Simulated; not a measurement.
A run of the program is set up as follows.

The input input.yaml:

```yaml
crystal:
  lattice:
    - [4.1681106533, 0.0, 0.0]
    - [-2.0840553266, 3.6096897115, 0.0]
    - [0.0, 0.0, 6.83999007]
  atoms:
    - { symbol: In, position: [0.3333333333, 0.6666666667, 0.00019625] }
    - { symbol: In, position: [0.6666666667, 0.3333333333, 0.50019625] }
    - { symbol: P, position: [0.3333333333, 0.6666666667, 0.37480475] }
    - { symbol: P, position: [0.6666666667, 0.3333333333, 0.87480475] }
hamiltonian:
  xc: r2scan
  pseudopotentials: { kind: paw }
  dispersion: d3bj
kpoints:
  mp_grid: { grid: [7, 7, 4] }
scf:
  occupations: { method: fermi_dirac, width: 0.05 }
output:
  forces: true
  stress: true
relax:
  f_tol: 0.01
  max_steps: 40
  cell: { stress_tol: 0.05 }
```

Potentials or basis: built-in PAW.

Run with:

```console
$ dft run input.yaml --threads 2 --pin off --max-ram 5120MiB --backend cpu --events-out ev --progress --plain --runs-dir out
```

Question: Estimate the band gap on the k mesh.

Answer: 1.18 eV.

Question: Estimate the relaxed volume.

Answer: 25.41 Å³/atom.

Question: What does it give for the space group after relaxing (to 0.05 Å)?

Answer: P6_3mc (No. 186).

Step by step:
```
step  energy change (eV)  largest force (eV/Å)  volume (Å³)
   1              0.0000                0.0014       102.91
   2             -0.0032                0.0006       101.25
   3             -0.0035                0.0002       101.66
   4             -0.0034                0.0002       101.66
```

Caveat: odd divisions of the mesh miss points on the zone boundary, where band edges often lie, so the gap on the mesh can be too wide; the plane-wave basis is chosen anew once the cell has moved, so the energies of steps on either side of that aren't comparable; spin-orbit coupling is left out, which moves the levels of the heavy elements; the PAW data sets come from PBE, with cores solved anew for the run's functional, which leaves a small shift of forces and pressure; the dispersion damping was fitted for another functional or another form of the correction. A k mesh can miss the band edges.

The r2SCAN+D3(BJ) cell relaxation behind this (4 atoms in its input) took 24 s on 2 threads of Arm Neoverse V1, with a peak memory of 0.55 GiB. The host was shared, and the program was a development build.
